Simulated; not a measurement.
Space group R-3m:H (No. 166). a = 3.006 Å, b = 3.006 Å, c = 14.210 Å, α = 90.00°, β = 90.00°, γ = 120.00°
```csv
atom,site,symmetry,x,y,z
W,3a,-3m,0.0000,0.0000,0.0000
N,6c,3m,0.3333,0.6667,0.9268
```

Equation of state of this WN$_{2}$ structure (not necessarily the ground state), with shape and atoms relaxed at each volume where symmetry leaves them free. Method: DFT PBE+D3(BJ), scalar-relativistic, plane waves, PAW.

Cutoff 420 eV; k points 15×15×15 on the computed 3-atom cell (Γ-centred); Gaussian smearing, width 0.01 eV; no spin polarisation.

| V (Å³/atom) | E − E(largest V) (meV/atom) | P (GPa) | gap on mesh (eV) |
| --- | --- | --- | --- |
| 10.872 | 33.37 | 12.09 | 0.00 |
| 11.243 | 11.03 | 7.51 | 0.00 |
| 11.614 | -2.27 | 4.18 | 0.00 |
| 11.984 | -8.96 | 1.75 | 0.06 |
| 12.355 | -10.91 | 0.02 | 0.11 |
| 12.726 | -9.60 | -1.17 | 0.13 |
| 13.096 | -6.24 | -1.87 | 0.16 |
| 13.590 | 0.00 | -2.21 | 0.19 |

Fit a third-order Birch–Murnaghan equation to E(V).

V0 = 12.37 Å³/atom, B0 = 46 GPa, B0' = 12.5. B0' is unusual or poorly fixed by this range.

Spin-orbit coupling is left out, which matters for the bands of heavy elements.

Wall time of the runs with 3 atoms in the input, where recorded: PBE+D3(BJ) cell relaxation, 37 s; PBE+D3(BJ) fixed-volume relaxation (7 runs), 30 to 49 s each. They ran on one thread of Intel Xeon 6975P-C (Granite Rapids). The times give a sense of scale, and aren't a controlled comparison. The hosts were shared, and the program was a development build.
